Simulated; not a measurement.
CdHg3Te4: input, output and frames of a trajectory

All numbers below come from an electronic-structure code, DFT PBEsol, scalar-relativistic, plane waves, PAW. Cutoff 420 eV, shifted (0.5, 0.5, 0.5 steps) 2×2×2 k-points, Fermi–Dirac smearing of 0.13 eV. The mesh is coarse. Spin–orbit coupling is left out, which can shift energies with elements as heavy as these. No spin polarisation.

16 atoms, starting at 1.04 times the perfect crystal's volume (space group P-43m); Langevin thermostat at 1500 K (friction 0.02 fs⁻¹), fixed cell; 66 steps of 3 fs. The run is short and not equilibrated.

The run converged.

It took 15 min on 4 threads of Intel(R) Xeon(R) Processor @ 2.70GHz, with other jobs on the host, peak memory 2.3 GiB.

Command:
```bash
dft run input.yaml --threads 4 --pin off --max-ram 9216MiB --backend cpu --events-out ev --progress --plain --runs-dir out
```

Input:
```yaml
crystal:
  lattice:
    - [-6.5904256925, 6.5904256925, 0.0]
    - [0.0, 6.5904256925, -6.5904256925]
    - [-6.5904256925, 0.0, -6.5904256925]
  atoms:
    - { symbol: Cd, position: [0.5210813166, 0.4881922077, 0.4978680586] }
    - { symbol: Cd, position: [0.0002384165, -0.0212682758, 0.0270387745] }
    - { symbol: Hg, position: [6.21504e-05, 0.4938273474, 0.0073051582] }
    - { symbol: Hg, position: [0.4965381006, 0.0258121509, 0.4850401477] }
    - { symbol: Hg, position: [-0.0028540778, -0.0289271954, 0.5365590884] }
    - { symbol: Hg, position: [0.5061952469, 0.4909682149, -0.0125446017] }
    - { symbol: Hg, position: [0.0004138736, 0.5155407868, 0.4995950158] }
    - { symbol: Hg, position: [0.4880825224, 1.0089977417, 0.0026866176] }
    - { symbol: Te, position: [0.6267115496, 0.6271018774, 0.0980652537] }
    - { symbol: Te, position: [0.1300164316, 0.1426491093, 0.6041347536] }
    - { symbol: Te, position: [0.616595763, 0.1294529813, 0.6109773248] }
    - { symbol: Te, position: [0.1435210247, 0.6107715845, 0.0993088783] }
    - { symbol: Te, position: [0.1378215324, 0.6168794631, 0.6135614448] }
    - { symbol: Te, position: [0.6386075293, 0.1321689653, 0.1113514406] }
    - { symbol: Te, position: [0.6344409117, 0.6625792678, 0.6046222268] }
    - { symbol: Te, position: [0.1020756414, 0.1401995453, 0.1305209184] }
basis:
  ecutwfc: 420
kpoints:
  mp_grid: { grid: [2, 2, 2], shift: [0.5, 0.5, 0.5] }
hamiltonian:
  xc: pbesol
scf:
  occupations: { method: fermi_dirac, width: 0.1293 }
  lower_state_search: "off"
  convergence: { dr2_threshold: 1.0e-07 }
output:
  forces: true
  stress: true
md:
  timestep: 3.0
  n_steps: 66
  ensemble: nvt_langevin
  temperature: 1500.0
  initial_velocities: maxwell_boltzmann
  seed: 34262
  friction: 0.02
```

Output (its end):
```
...
SCF converged after 6 iterations
Free energy (F): -153589.331910 eV
Harris-Foulkes:  -153589.331910 eV  (|F-HF|=8.76e-9)
Internal energy: -153589.260308 eV  (E = F + TS)
E sigma→0 (E₀):  -153589.296109 eV
Entropy (-TS):   -0.071601 eV (-4.475 meV/atom)
Fermi energy:    7.668537 eV
--- Per-component energies (eV) ---
  E_band       = -6440.135821
  E_kinetic    = 6071.506338
  E_local      = -40688.094159  (includes V_loc(G=0)·N_el)
  E_nonlocal   = -1931.098924
  E_hartree    = 19863.371074
  E_xc         = -2643.996665
  E_vxc        = -2835.550432  (∫ρ·V_xc dr)
  E_paw        = -103510.115442  (= ΣΔE_a)
  E_vpaw       = -6783.633765  (= ΣTr[D̂ρ^β])
  E_aug_tail   = 0.003895  (compensation charges beyond the density's cutoff)
  E_ewald      = -30756.490775
  E_core_change = 5.654349  (= ΣΔE_core)
  E_smearing   = -0.071601  (= −TS)
  E_closure    = -0.000000  (closes the sum)
  Σ components = -153589.331910   (vs F -153589.331910, Δ=0.00e0)
--- Forces (eV/Å), atoms counted from 1 ---
  atom   1  Cd     0.04739138    -0.99845120     0.14960047
  atom   2  Cd    -0.71684721     1.26299637     0.01758912
  atom   3  Hg    -0.59300155     1.28544824     1.20404028
  atom   4  Hg    -0.29760972     0.11796317     0.03748056
  atom   5  Hg     0.21655880     0.49016972    -0.24688116
  atom   6  Hg    -0.61734872     0.91447713     1.17841892
  atom   7  Hg    -0.43151468    -0.23654816    -0.45390891
  atom   8  Hg    -0.15127539     0.75079703    -0.06132745
  atom   9  Te     0.13024518    -1.15051842    -0.28500391
  atom  10  Te     0.24614912     0.86694749     0.53508480
  atom  11  Te     0.99889979     0.46857064     0.33277126
  atom  12  Te     0.68459645    -1.28200256    -0.46417335
  atom  13  Te    -0.39669901    -0.72547198     0.61128522
  atom  14  Te     0.62322710    -1.21342284    -1.36305765
  atom  15  Te    -0.03294671     0.79417113    -0.74977792
  atom  16  Te     0.29017108    -1.34512475    -0.44216825
  max |Σ_I F_I| component: 2.80e-5 eV/Å
--- Stress (GPa, compression-positive) ---
       -0.234465      -0.803377      -1.756105
       -0.803377      -1.326420       0.649232
       -1.756105       0.649232      -0.864249
  P = ⅓ Tr σ = -0.8084 GPa (-8.084 kbar)
--- MD trajectory: 66 steps, t = 0.0 → 198.0 fs ---
  final state: T = 1240.4 K   F+E_penalty+E_count = -153589.33190965 eV   E_kin = 2.565345 eV
```

Frames along the run (Å, eV/Å; dE is the potential energy from the first frame):

```xyz
16
Lattice="-6.590 6.590 0.000 0.000 6.590 -6.590 -6.590 0.000 -6.590" Properties=species:S:1:pos:R:3:forces:R:3 pbc="T T T" time_fs=0.00 dE_eV=0.0000 T_K=1406
Cd   -6.715    6.652   -6.499    0.365    0.674   -0.266
Cd   -0.180   -0.139   -0.038    0.143    0.525    0.449
Hg   -0.049    3.255   -3.303    0.825   -0.036    0.025
Hg   -6.469    3.443   -3.367    0.638   -0.288    0.245
Hg   -3.517   -0.209   -3.346    0.378    0.483   -0.281
Hg   -3.253    6.572   -3.153    0.163    0.489    0.043
Hg   -3.295    3.400   -6.690    0.386   -0.234    0.530
Hg   -3.234    9.866   -6.667    0.070   -0.119   -0.011
Te   -4.777    8.263   -4.779   -0.376    0.151   -0.668
Te   -4.838    1.797   -4.922   -0.083   -0.647   -0.218
Te   -8.090    4.917   -4.880   -1.157    0.449   -0.512
Te   -1.600    4.971   -4.680   -0.182    0.155   -0.931
Te   -4.952    4.974   -8.109   -0.684    0.275   -0.205
Te   -4.943    5.080   -1.605    0.281   -0.589    0.407
Te   -8.166    8.548   -8.351    0.077   -0.964    0.721
Te   -1.533    1.597   -1.784   -0.845   -0.323    0.672
16
Lattice="-6.590 6.590 0.000 0.000 6.590 -6.590 -6.590 0.000 -6.590" Properties=species:S:1:pos:R:3:forces:R:3 pbc="T T T" time_fs=18.00 dE_eV=0.3273 T_K=1236
Cd   -6.738    6.593   -6.388    0.512    1.034   -0.775
Cd   -0.195   -0.167    0.035    0.262    0.305    0.208
Hg   -0.030    3.316   -3.339    1.243   -0.493    0.447
Hg   -6.414    3.403   -3.384    0.190   -0.472    0.545
Hg   -3.466   -0.133   -3.343    0.232    0.164    0.092
Hg   -3.255    6.608   -3.195   -0.028    0.646    0.212
Hg   -3.272    3.367   -6.652    0.226    0.035    0.171
Hg   -3.274    9.850   -6.652    0.147   -0.070   -0.204
Te   -4.833    8.204   -4.848   -0.285    0.430   -0.443
Te   -4.835    1.818   -4.923   -0.034   -1.121   -0.288
Te   -8.029    4.861   -4.890   -1.910    0.098   -0.099
Te   -1.656    4.923   -4.577   -0.201    0.444   -1.731
Te   -5.009    4.991   -8.036    0.006    0.223   -0.607
Te   -4.946    5.049   -1.726    0.089   -0.342    1.170
Te   -8.225    8.452   -8.331    0.471   -0.498    0.580
Te   -1.450    1.591   -1.786   -0.920   -0.381    0.723
16
Lattice="-6.590 6.590 0.000 0.000 6.590 -6.590 -6.590 0.000 -6.590" Properties=species:S:1:pos:R:3:forces:R:3 pbc="T T T" time_fs=33.00 dE_eV=0.6691 T_K=1530
Cd   -6.732    6.561   -6.394    0.173    0.872   -0.741
Cd   -0.228   -0.195    0.027    0.369    0.120    0.272
Hg   -0.014    3.359   -3.341    1.468   -0.835    0.609
Hg   -6.351    3.393   -3.354   -0.254   -0.728    0.541
Hg   -3.433   -0.088   -3.344    0.264    0.022    0.172
Hg   -3.284    6.623   -3.244   -0.034    0.689    0.197
Hg   -3.279    3.351   -6.615    0.091    0.114    0.050
Hg   -3.268    9.819   -6.651    0.182    0.015   -0.233
Te   -4.866    8.142   -4.935   -0.257    0.726   -0.198
Te   -4.863    1.804   -4.892    0.125   -1.335   -0.559
Te   -7.987    4.797   -4.868   -2.120    0.283   -0.267
Te   -1.672    4.896   -4.547   -0.373    0.576   -2.054
Te   -5.051    4.995   -8.043    0.408    0.056   -0.631
Te   -4.950    5.028   -1.807    0.255   -0.065    1.839
Te   -8.297    8.388   -8.320    0.689   -0.244    0.537
Te   -1.397    1.581   -1.759   -0.987   -0.266    0.465
16
Lattice="-6.590 6.590 0.000 0.000 6.590 -6.590 -6.590 0.000 -6.590" Properties=species:S:1:pos:R:3:forces:R:3 pbc="T T T" time_fs=48.00 dE_eV=1.0456 T_K=1181
Cd   -6.667    6.519   -6.427   -0.621    0.566   -0.473
Cd   -0.296   -0.248   -0.006    0.497   -0.042    0.345
Hg    0.007    3.406   -3.340    1.529   -1.205    0.743
Hg   -6.280    3.350   -3.313   -1.047   -0.576    0.311
Hg   -3.398   -0.051   -3.391    0.385   -0.181    0.298
Hg   -3.323    6.629   -3.288    0.073    0.748    0.160
Hg   -3.305    3.329   -6.588   -0.039    0.221    0.003
Hg   -3.250    9.795   -6.675    0.132    0.023   -0.153
Te   -4.912    8.056   -5.007   -0.014    1.250    0.033
Te   -4.880    1.781   -4.847    0.218   -1.453   -1.016
Te   -8.009    4.745   -4.863   -1.682    0.338   -0.213
Te   -1.673    4.889   -4.531   -0.628    0.613   -2.234
Te   -5.108    5.013   -8.069    0.963   -0.258   -0.728
Te   -4.943    5.019   -1.861    0.297    0.156    2.365
Te   -8.383    8.356   -8.311    0.894   -0.154    0.458
Te   -1.377    1.568   -1.724   -0.955   -0.047    0.101
16
Lattice="-6.590 6.590 0.000 0.000 6.590 -6.590 -6.590 0.000 -6.590" Properties=species:S:1:pos:R:3:forces:R:3 pbc="T T T" time_fs=66.00 dE_eV=1.2070 T_K=1083
Cd   -6.616    6.518   -6.422   -1.139   -0.114   -0.664
Cd   -0.336   -0.233   -0.062    0.752   -0.581    0.825
Hg    0.058    3.461   -3.312    1.063   -1.265    0.492
Hg   -6.283    3.332   -3.287   -1.064   -0.594    0.163
Hg   -3.342   -0.041   -3.444    0.422   -0.252    0.282
Hg   -3.395    6.663   -3.348    0.822    0.618    0.241
Hg   -3.337    3.323   -6.581    0.040    0.233   -0.065
Hg   -3.210    9.740   -6.721   -0.019    0.132   -0.087
Te   -4.908    7.984   -5.056   -0.021    1.986   -0.091
Te   -4.868    1.752   -4.850   -0.045   -1.166   -0.867
Te   -8.079    4.699   -4.871   -1.136    0.465   -0.292
Te   -1.674    4.888   -4.554   -0.578    0.492   -2.076
Te   -5.087    5.012   -8.159    1.030   -0.044   -0.196
Te   -4.931    5.076   -1.923   -0.052   -0.349    2.623
Te   -8.415    8.303   -8.288    0.944   -0.078    0.356
Te   -1.367    1.543   -1.681   -1.018    0.516   -0.644
16
Lattice="-6.590 6.590 0.000 0.000 6.590 -6.590 -6.590 0.000 -6.590" Properties=species:S:1:pos:R:3:forces:R:3 pbc="T T T" time_fs=84.00 dE_eV=1.2233 T_K=1106
Cd   -6.573    6.524   -6.442   -1.659   -0.628   -0.782
Cd   -0.339   -0.271   -0.098    0.653   -0.539    0.880
Hg    0.100    3.481   -3.326    0.546   -0.979    0.170
Hg   -6.264    3.360   -3.242   -1.137   -1.033   -0.435
Hg   -3.257   -0.081   -3.499    0.171    0.076    0.240
Hg   -3.463    6.704   -3.365    1.294    0.271    0.532
Hg   -3.359    3.338   -6.593    0.098    0.143   -0.153
Hg   -3.209    9.666   -6.752   -0.081    0.315   -0.003
Te   -4.881    7.941   -5.115   -0.179    2.440   -0.178
Te   -4.857    1.731   -4.879   -0.252   -0.909   -0.431
Te   -8.182    4.670   -4.847   -0.381    0.417   -0.510
Te   -1.717    4.884   -4.609   -0.267    0.246   -1.599
Te   -5.052    5.039   -8.228    0.964   -0.016    0.034
Te   -4.958    5.109   -1.914    0.185   -0.251    2.691
Te   -8.417    8.275   -8.313    0.883    0.014    0.443
Te   -1.351    1.585   -1.640   -0.838    0.434   -0.898
16
Lattice="-6.590 6.590 0.000 0.000 6.590 -6.590 -6.590 0.000 -6.590" Properties=species:S:1:pos:R:3:forces:R:3 pbc="T T T" time_fs=99.00 dE_eV=1.1418 T_K=855
Cd   -6.550    6.521   -6.456   -1.804   -0.649   -0.679
Cd   -0.332   -0.344   -0.066    0.418    0.213    0.261
Hg    0.129    3.468   -3.392    0.373   -0.751    0.121
Hg   -6.229    3.373   -3.236   -1.170   -1.186   -0.771
Hg   -3.195   -0.125   -3.520   -0.159    0.486    0.434
Hg   -3.500    6.721   -3.378    1.447   -0.019    0.905
Hg   -3.394    3.326   -6.612    0.136    0.074   -0.190
Hg   -3.210    9.635   -6.766   -0.165    0.479    0.002
Te   -4.843    7.947   -5.142   -0.611    2.457   -0.386
Te   -4.850    1.677   -4.903   -0.349   -0.673   -0.194
Te   -8.288    4.643   -4.836    0.390    0.176   -0.623
Te   -1.733    4.911   -4.664   -0.233   -0.089   -1.122
Te   -5.057    5.042   -8.237    0.901   -0.105   -0.098
Te   -4.969    5.114   -1.874    0.347   -0.115    2.468
Te   -8.410    8.271   -8.346    0.814    0.032    0.534
Te   -1.365    1.658   -1.636   -0.333   -0.331   -0.661
16
Lattice="-6.590 6.590 0.000 0.000 6.590 -6.590 -6.590 0.000 -6.590" Properties=species:S:1:pos:R:3:forces:R:3 pbc="T T T" time_fs=114.00 dE_eV=0.8874 T_K=1689
Cd   -6.540    6.505   -6.488   -1.600   -0.412   -0.430
Cd   -0.346   -0.389   -0.032    0.504    0.778   -0.310
Hg    0.159    3.461   -3.466    0.421   -0.676    0.196
Hg   -6.224    3.367   -3.246   -1.068   -1.144   -0.869
Hg   -3.159   -0.169   -3.506   -0.371    0.878    0.545
Hg   -3.502    6.705   -3.381    1.021    0.183    0.746
Hg   -3.407    3.310   -6.636    0.005   -0.069   -0.024
Hg   -3.185    9.620   -6.779   -0.411    0.615   -0.029
Te   -4.840    8.027   -5.163   -0.729    1.721   -0.005
Te   -4.906    1.569   -4.922   -0.206   -0.177   -0.214
Te   -8.399    4.609   -4.868    1.111    0.043   -0.531
Te   -1.717    4.959   -4.676   -0.535   -0.427   -0.814
Te   -5.033    5.066   -8.268    0.743   -0.317   -0.035
Te   -4.969    5.087   -1.825    0.320   -0.014    2.002
Te   -8.377    8.262   -8.320    0.641   -0.021    0.412
Te   -1.412    1.723   -1.681    0.154   -0.961   -0.640
16
Lattice="-6.590 6.590 0.000 0.000 6.590 -6.590 -6.590 0.000 -6.590" Properties=species:S:1:pos:R:3:forces:R:3 pbc="T T T" time_fs=132.00 dE_eV=0.9663 T_K=1730
Cd   -6.532    6.558   -6.555   -1.370   -0.325   -0.311
Cd   -0.333   -0.425   -0.047    0.495    1.092   -0.542
Hg    0.176    3.442   -3.523    0.454   -0.394    0.211
Hg   -6.220    3.356   -3.294   -0.758   -0.690   -0.558
Hg   -3.088   -0.188   -3.468   -0.729    1.501    0.889
Hg   -3.478    6.707   -3.379    0.442    0.415    0.534
Hg   -3.380    3.311   -6.583   -0.180   -0.168    0.002
Hg   -3.144    9.618   -6.763   -0.629    0.425   -0.363
Te   -4.866    8.136   -5.167   -0.615    0.891    0.382
Te   -5.008    1.434   -4.918    0.059    0.318   -0.266
Te   -8.566    4.624   -4.926    2.118   -0.242   -0.398
Te   -1.703    5.031   -4.677   -0.650   -0.743   -0.660
Te   -5.009    5.099   -8.302    0.596   -0.555    0.176
Te   -4.953    5.092   -1.753    0.024   -0.390    1.045
Te   -8.369    8.202   -8.251    0.513    0.244    0.293
Te   -1.453    1.800   -1.785    0.229   -1.378   -0.433
16
Lattice="-6.590 6.590 0.000 0.000 6.590 -6.590 -6.590 0.000 -6.590" Properties=species:S:1:pos:R:3:forces:R:3 pbc="T T T" time_fs=150.00 dE_eV=1.1313 T_K=1795
Cd   -6.595    6.678   -6.635   -0.630   -0.543   -0.198
Cd   -0.341   -0.462   -0.123    0.290    1.141   -0.367
Hg    0.253    3.413   -3.586    0.011    0.151    0.290
Hg   -6.208    3.315   -3.327   -0.486   -0.243   -0.298
Hg   -3.092   -0.182   -3.400   -0.462    1.475    0.624
Hg   -3.396    6.719   -3.396   -0.290    0.631    0.564
Hg   -3.316    3.299   -6.509   -0.407   -0.117    0.011
Hg   -3.142    9.586   -6.796   -0.771    0.804   -0.062
Te   -4.862    8.268   -5.155   -0.672   -0.228    0.259
Te   -5.056    1.345   -4.942    0.163    0.585   -0.197
Te   -8.620    4.644   -4.940    2.210   -0.130   -0.364
Te   -1.753    5.083   -4.702    0.004   -1.239   -0.776
Te   -4.952    5.090   -8.385    0.011   -0.368    0.935
Te   -4.905    5.105   -1.686   -0.150   -0.662    0.220
Te   -8.394    8.203   -8.220    0.522    0.473    0.132
Te   -1.488    1.893   -1.830    0.655   -1.732   -0.772
16
Lattice="-6.590 6.590 0.000 0.000 6.590 -6.590 -6.590 0.000 -6.590" Properties=species:S:1:pos:R:3:forces:R:3 pbc="T T T" time_fs=165.00 dE_eV=1.4305 T_K=1098
Cd   -6.654    6.745   -6.657   -0.257   -0.878   -0.038
Cd   -0.354   -0.471   -0.212   -0.189    1.130    0.064
Hg    0.333    3.384   -3.633   -0.452    0.777    0.732
Hg   -6.199    3.283   -3.331   -0.311   -0.087   -0.196
Hg   -3.077   -0.152   -3.368   -0.167    1.246    0.280
Hg   -3.329    6.738   -3.428   -0.762    0.965    0.913
Hg   -3.318    3.282   -6.449   -0.468   -0.082   -0.031
Hg   -3.160    9.583   -6.804   -0.985    0.983    0.214
Te   -4.893    8.319   -5.162   -0.280   -0.891    0.044
Te   -5.065    1.291   -5.005    0.164    0.809    0.034
Te   -8.607    4.676   -4.994    2.080    0.196   -0.072
Te   -1.796    5.110   -4.715    0.694   -1.609   -1.148
Te   -4.918    5.127   -8.422   -0.348   -0.490    1.133
Te   -4.876    5.136   -1.604    0.034   -0.849   -0.494
Te   -8.370    8.228   -8.180    0.193    0.664   -0.255
Te   -1.519    1.946   -1.823    1.052   -1.884   -1.180
16
Lattice="-6.590 6.590 0.000 0.000 6.590 -6.590 -6.590 0.000 -6.590" Properties=species:S:1:pos:R:3:forces:R:3 pbc="T T T" time_fs=180.00 dE_eV=1.5214 T_K=1463
Cd   -6.727    6.770   -6.646   -0.004   -1.079    0.145
Cd   -0.383   -0.449   -0.237   -0.351    1.188    0.027
Hg    0.383    3.402   -3.650   -0.591    1.126    1.028
Hg   -6.182    3.264   -3.335   -0.264    0.058   -0.052
Hg   -3.078   -0.122   -3.356    0.118    0.978   -0.102
Hg   -3.292    6.721   -3.473   -1.008    1.255    1.276
Hg   -3.360    3.273   -6.374   -0.452   -0.127   -0.240
Hg   -3.186    9.592   -6.807   -0.941    1.022    0.367
Te   -4.923    8.330   -5.166   -0.009   -1.122   -0.114
Te   -5.068    1.291   -5.069    0.145    0.797    0.285
Te   -8.521    4.684   -5.009    1.718    0.414    0.132
Te   -1.841    5.104   -4.778    1.031   -1.796   -1.079
Te   -4.889    5.195   -8.412   -0.613   -0.717    1.074
Te   -4.855    5.182   -1.502    0.189   -0.994   -0.941
Te   -8.388    8.231   -8.138   -0.056    0.825   -0.608
Te   -1.528    1.990   -1.835    1.087   -1.829   -1.199
16
Lattice="-6.590 6.590 0.000 0.000 6.590 -6.590 -6.590 0.000 -6.590" Properties=species:S:1:pos:R:3:forces:R:3 pbc="T T T" time_fs=198.00 dE_eV=1.1846 T_K=1240
Cd   -6.826    6.750   -6.598    0.047   -0.998    0.150
Cd   -0.374   -0.402   -0.245   -0.717    1.263    0.018
Hg    0.436    3.442   -3.663   -0.593    1.285    1.204
Hg   -6.172    3.239   -3.325   -0.298    0.118    0.037
Hg   -3.078   -0.082   -3.342    0.217    0.490   -0.247
Hg   -3.301    6.722   -3.514   -0.617    0.914    1.178
Hg   -3.436    3.293   -6.294   -0.432   -0.237   -0.454
Hg   -3.262    9.615   -6.818   -0.151    0.751   -0.061
Te   -4.954    8.315   -5.159    0.130   -1.151   -0.285
Te   -5.095    1.255   -5.098    0.246    0.867    0.535
Te   -8.364    4.691   -5.028    0.999    0.469    0.333
Te   -1.823    5.065   -4.847    0.685   -1.282   -0.464
Te   -4.904    5.238   -8.333   -0.397   -0.725    0.611
Te   -4.835    5.244   -1.395    0.623   -1.213   -1.363
Te   -8.443    8.247   -8.100   -0.033    0.794   -0.750
Te   -1.464    1.987   -1.861    0.290   -1.345   -0.442
```